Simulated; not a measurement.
A series in volume scale on YHg

Results calculated with an electronic-structure code, not measured. Periodic Kohn-Sham DFT of a crystal at fixed atoms, scaled to volume_scale times the given cell; pressure positive in compression, energy less spherical unpolarised free atoms, largest_vzz the field gradient of largest size among the nuclei.

The cell before it is scaled or strained (space group Pm-3m, No. 221):
```
CELL_PARAMETERS angstrom
3.68200 0.00000 0.00000
0.00000 3.68200 0.00000
0.00000 0.00000 3.68200
ATOMIC_POSITIONS crystal
Y 0.50000 0.50000 0.50000
Hg 0.00000 0.00000 0.00000
```

Settings of every row: method frozen-core PAW; functional PBE; relativity scalar; k mesh 11x11x11; filling fermi-dirac; smearing width 0.08 eV; wave cutoff 420 eV; paw set soft_2.

Atom start moment: 0 on all atoms.

Limits: no spin-orbit coupling on heavy atoms.

```
row  volume scale  V (Å³/atom)  pressure (GPa)
  1        0.9405       23.474            7.94
  2          0.97        24.21           5.065
  3             1       24.959           2.569
  4          1.03       25.707               ?
  5          1.06       26.456          -1.368
```

Question: what pressure should row 4 give?

Worked fit of pressure. Take u = (V_r/V)^(2/3) − 1 with V_r = 24.584 Å³ an atom, which is twice the finite (Eulerian) strain; such expansions in the strain, on which the Birch-Murnaghan equation of state is built, carry the rest volume and the bulk modulus. The shown rows have u = 0.03128, 0.01027, -0.01004, -0.04775. Least squares give pressure = 3.7697 + 123.113 × u + 325.18 × u² GPa; a straight line predicts inner rows, each left out in turn, worse (root mean square 0.32 against 0.0067 GPa). The rows lie off it by 0.001, -0.003, 0.003, 0.000. The pressure vanishes at u = -0.0336, or V = 25.88 Å³ an atom, and there the bulk modulus at fixed shape and fractions is B = −V dP/dV = (2/3)(1 + u) dP/du = 65.2 GPa. The withheld row has u = -0.02934, so the fit gives 3.7697 + 123.113 × (-0.02934) + 325.18 × (-0.02934)² = 0.437 GPa.

The calculation gave 0.442 GPa. The fit lies 0.005 GPa (1.1 % of the value, 0.054 % of the column's range) below it; its largest miss of a shown row is 0.003 GPa.

Time and hardware: 5 timed runs behind this (inputs of 2 atoms) took 5 to 15 s of wall time each (median 6.3 s), on one thread (processor not recorded). Launch command: `dft run input.yaml --threads 1 --pin off --max-ram 2048MiB --backend cpu --events-out ev --progress --plain --runs-dir out`. The program was a development build.
